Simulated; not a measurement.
## ZrS: strain energy, fitted

ZrS, Fm-3m, a = 5.166 Å. The structure is a COD entry; whether it is the stable form wasn't checked. The program: PBEsol, PAW, 420 eV, Γ-centred 14×14×10 mesh on 4 atoms, Gaussian smearing 0.10 eV; no spin polarisation. Series: uniaxial strain along a, with b, c and atoms relaxed; x is the strain in per cent. The axes a, b, c are those of the computed cell (3.653, 3.653, 5.166 Å), along [1 1 0], [-1 1 0], [0 0 1] of the cell named above. y is the free energy over the unstrained cell, V0 = 17.235 Å³/atom.

| x (%) | y (meV/atom) |
| --- | --- |
| -3.0 | 4.36 |
| -2.0 | 1.88 |
| -1.0 | ? |
| 0.0 | 0.00 |
| 1.0 | 0.36 |
| 2.0 | 1.64 |
| 3.0 | 3.80 |

Problem. Fit y = c2 x² + c3 x³ to the other rows, turn c2 into a modulus, and predict the missing energy.

Solution. Least squares on the rows shown. y = 0.4507 x² − 0.01079 x³. In eV per unit strain² c2 is 4.507; this is Young's modulus along the axis (E = ½ Y V0 ε²): 2 × 4.507 × 160.2 / (17.235) = 84 GPa. With a term in x⁴ added, the coefficient of x² becomes 0.4241, 6 % less, which shows how far this figure hangs on the form. At x = -1.0 the fit asked for gives 0.46 meV/atom. The run gave 0.46 meV/atom, the same to the digits shown.

Cost: 7 runs of about 20 core-minutes in all, on Arm Neoverse V1 (shared hosts).